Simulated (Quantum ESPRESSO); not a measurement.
## SmS under changes of volume

One of the cells (25.412 Å³/atom); the others are scaled copies at fixed shape and fractional positions:

```
Sm S
1.0
     0.00000    2.94000    2.94000
     2.94000    0.00000    2.94000
     2.94000    2.94000    0.00000
Sm S
1 1
Direct
  0.50000 0.50000 0.50000
  0.00000 0.00000 0.00000
```

* Program: Quantum ESPRESSO 7.5
* Functional: AM05
* Potentials or basis: SSSP 1.3 efficiency PBE
* Cutoff: 748 eV
* Density cutoff: 5987 eV
* k mesh: 8 × 8 × 8
* Occupations: fermi-dirac, width 0.05 eV
* Spin: collinear spin, ferromagnetic start
* Starting moments: [5.0, 0.0] μB

```tsv
volume (Å³/atom)	energy over the lowest point (meV/atom)	pressure (GPa)	moment (μB per cell)
23.887	0.00	-1.9	5.88
24.396	8.12	-3.0	5.90
24.904	19.39	-3.9	5.92
25.412	33.38	-4.7	5.94
25.920	?	?	?
26.429	68.61	-6.2	5.96
26.937	89.44	-6.8	5.97
```

Q: What does the run at 25.920 Å³/atom give?

A: Energy over the lowest point 49.85 meV/atom; pressure -5.5 GPa; moment 5.95 μB per cell.

Worked out: A Birch-Murnaghan fit of order 3 (a polynomial in V^(-2/3)) to the other rows has no minimum within the range. It gives 49.85 meV/atom at 25.920 Å³/atom, against the run's 49.85, and -dE/dV = -5.6 GPa, against -5.5. A parabola through the other rows of the moment, of slope 0.0238 μB per Å³/atom there, gives 5.95 μB, against the run's 5.95.

Energies are extrapolated to zero smearing.

Caveats: the potentials were made for another functional, which shifts forces and pressure; the magnetic or orbital state may not be the lowest; without U or exact exchange the f levels are misplaced, which can close gaps and shift moments and volumes.

Time and hardware: 7 timed runs behind this (AM05 single point; inputs of 2 atoms) took 2 to 2.5 min of wall time each (median 2.3 min), on one thread of AMD EPYC 7B13 (Zen 3). Launch command: `OMP_NUM_THREADS=1 pw.x -in pw.in > pw.out`. The hosts were shared, so the times are rough.
